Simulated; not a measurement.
MnCuO2 (Crednerite):

```
CELL_PARAMETERS angstrom
2.76500 -1.44200 0.00000
2.76500 1.44200 0.00000
-1.48671 0.00000 5.70755
ATOMIC_POSITIONS crystal
Cu 0.50000 0.50000 0.50000
Mn 0.00000 0.00000 0.00000
O 0.58400 0.58400 0.85700
O 0.41600 0.41600 0.14300
```

- Program: an electronic-structure code
- Task: relaxation of cell and atoms
- Functional: PBEsol
- Potentials or basis: built-in PAW earlier set
- Cutoff: 930 eV (not typed: the program's choice for these potentials)
- k mesh: 10 × 10 × 5
- Occupations: fermi-dirac, width 0.05 eV
- Spin: collinear spin, ferromagnetic start
- Starting moments: [0.6, 4.0, 0.0, 0.0] μB

At the start: volume 11.38 Å³/atom.

Problem. Where does the relaxation end?

Solution. It ends after 10 steps and the volume is 11.29 Å³/atom (-0.8 %); space group C2/m (No. 12, to 0.05 Å); moment 3.99 μB per cell.

The path:
| step | energy change (eV) | largest force (eV/Å) | volume (Å³) |
| --- | --- | --- | --- |
| 1 | 0.0000 | 5.9756 | 45.51 |
| 2 | -0.8876 | 3.4348 | 45.42 |
| 3 | -1.2275 | 1.1747 | 45.23 |
| 4 | -1.3228 | 0.4228 | 44.37 |
| 5 | -1.3638 | 0.0857 | 44.69 |
| 6 | -1.3679 | 0.0040 | 45.10 |
| 7 | -1.3684 | 0.0081 | 45.16 |
| 8 | -1.3687 | 0.0122 | 45.19 |
| 9 | -1.3688 | 0.0001 | 45.16 |
| 10 | -1.3688 | 0.0001 | 45.16 |

Final structure:
```cif
data_structure
_symmetry_space_group_name_H-M 'P 1'
_symmetry_Int_Tables_number 1
_cell_length_a 3.1223
_cell_length_b 3.1223
_cell_length_c 5.8341
_cell_angle_alpha 102.039
_cell_angle_beta 102.039
_cell_angle_gamma 54.771
_cell_volume 45.16
loop_
_atom_site_label
_atom_site_type_symbol
_atom_site_fract_x
_atom_site_fract_y
_atom_site_fract_z
_atom_site_occupancy
Cu1 Cu 0.50000 0.50000 0.50000 1
Mn1 Mn 0.00000 0.00000 0.00000 1
O1 O 0.59570 0.59570 0.81994 1
O2 O 0.40430 0.40430 0.18006 1
```

Caveat: the plane-wave basis is chosen anew once the cell has moved, so the energies of steps on either side of that aren't comparable; only a ferromagnetic start was run, and an antiferromagnetic order may lie lower in energy; the PAW data sets come from PBE, with cores solved anew for the run's functional, which leaves a small shift of forces and pressure.

Time and hardware: the PBEsol cell relaxation behind this (4 atoms in its input) needed 3.6 min on 2 threads of Intel Xeon 6975P-C (Granite Rapids), with a peak memory of 1.2 GiB. The command was `dft run input.yaml --threads 2 --pin off --max-ram 5632MiB --backend cpu --events-out ev --progress --plain --runs-dir out`. The host was shared with other jobs. The program was a development build.
